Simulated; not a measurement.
## NaH with Li replacing Na: gradients before and after relaxing the atoms

Start: a supercell of NaH (rock salt type, Fm-3m) built from a computed structure from the Materials Project (it need not be an observed phase), with all atoms left at the host's positions.

Space group Fm-3m (No. 225); a = 14.3185 Å.

```
site  Wyckoff  site symmetry       x       y       z
  Li       4a           m-3m  0.0000  0.0000  0.0000
 Na2      48h           m.m2  0.1667  0.1667  0.0000
 Na5      32f            .3m  0.3333  0.1667  0.1667
Na15      24e           4m.m  0.5000  0.5000  0.3333
 H28      32f            .3m  0.1667  0.1667  0.1667
 H30      24e           4m.m  0.5000  0.5000  0.1667
 H32      48i           m.m2  0.5000  0.3333  0.3333
 H41       4b           m-3m  0.5000  0.5000  0.5000
```

One atom of each set is listed; the run and its k-mesh use a cell of 54 atoms with edges of 10.12, 10.12, 10.12 Å.

All values are calculated (DFT, PBE, plane waves and PAW, scalar-relativistic, 420 eV cutoff, Γ-centred 3×3×3 k-points, Fermi–Dirac smearing 0.01 eV), not measured.

The largest force at the start is 0.22 eV/Å. Relaxing the ions at fixed cell moves them by 0.120 Å at most (atom 52, H) and 0.043 Å rms.

```csv
site,moved (Å),first shell before,first shell after,V_zz before (10²¹ V/m²),η before
Li,0.000,6 H at 2.39 Å,6 H at 2.27 Å,0.00,–
Na2,0.033,6 H at 2.39 Å,6 H at 2.36–2.41 Å,-0.046,0.97
Na15,0.002,6 H at 2.39 Å,6 H at 2.39–2.50 Å,0.022,0.00
H30,0.120,"5 Na at 2.39 Å, 1 Li at 2.39 Å","1 Li at 2.27 Å, 5 Na at 2.36–2.50 Å",-0.041,0.00
```

(1) What are V_zz and η after the relaxation?

## Answers

(1) 

```csv
site,V_zz after,η after,change of V_zz
Li,0.00,–,0.00
Na2,-0.16,0.90,-0.12
Na15,0.22,0.00,+0.20
H30,-0.062,0.00,-0.02
```

The largest change of V_zz is on Na15, from 0.022 to 0.22. Other sites with |V_zz| of 0.02 or less aren't listed.

The defect repeats with the cell of 54 atoms, so it feels its images: sites between two images don't show the values beside a lone defect, and zeros or small values of η there can come from the images' arrangement.
Before: The neighbours have not yet relaxed around the defect (largest force 0.22 eV/Å), so a real crystal will differ.
After: The relaxation keeps the site symmetry m-3m of the start, so the impurity can't leave its site; a start off the site could end lower.

Of two timed runs behind this (inputs of 54 atoms), the shorter took 28 s of wall time and the longer 71 s, on one thread of Intel Xeon 6975P-C (Granite Rapids). Launch command: `dft run input.yaml --threads 1 --pin off --max-ram 3072MiB --backend cpu --events-out ev --progress --plain --runs-dir out`. The machines were shared with other jobs. The program was a development build.
